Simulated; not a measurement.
# WN: the cost of one run

Program: an electronic-structure code. Level of theory: DFT LDA, scalar-relativistic, plane waves, PAW. These are calculated values, not measurements.

1 further run of the same task is left out (set aside as unsound or not needed).

### Step 1. Starting point

The structure is hexagonal, space group P-6m2 (No. 187). Conventional cell: a = 2.890 Å, b = 2.890 Å, c = 2.830 Å, α = 90.00°, β = 90.00°, γ = 120.00°. W (site symmetry -6m2) has 6 N at 2.19 Å as nearest neighbours. N (site symmetry -6m2) has 6 W at 2.19 Å as nearest neighbours.

As a file:

```
W N
1.0
     2.89000    0.00000    0.00000
    -1.44500    2.50281    0.00000
     0.00000    0.00000    2.83000
W N
1 1
Direct
  0.33333 0.66667 0.50000
  0.00000 0.00000 0.00000
```

The structure comes from the Crystallography Open Database.

### Step 2. Quick check of gap, pressure and forces

The input, input.yaml:

```yaml
crystal:
  lattice:
    - [2.8899985204, 0.0, 0.0]
    - [-1.4449992602, 2.5028121356, 0.0]
    - [0.0, 0.0, 2.83]
  atoms:
    - { symbol: W, position: [0.3333333333, 0.6666666667, 0.5] }
    - { symbol: "N", position: [0.0, 0.0, 0.0] }
basis:
  ecutwfc: 420
kpoints:
  mp_grid: { grid: [9, 9, 6] }
hamiltonian:
  xc: lda
scf:
  occupations: { method: gaussian, width: 0.1 }
output:
  forces: true
  stress: true
  eigenvalues: true
```

**Question.** How long does this run take on 1 thread of an Arm CPU, shared host, and how much memory does it need?

About 2.1 s, with a peak of 0.27 GiB.
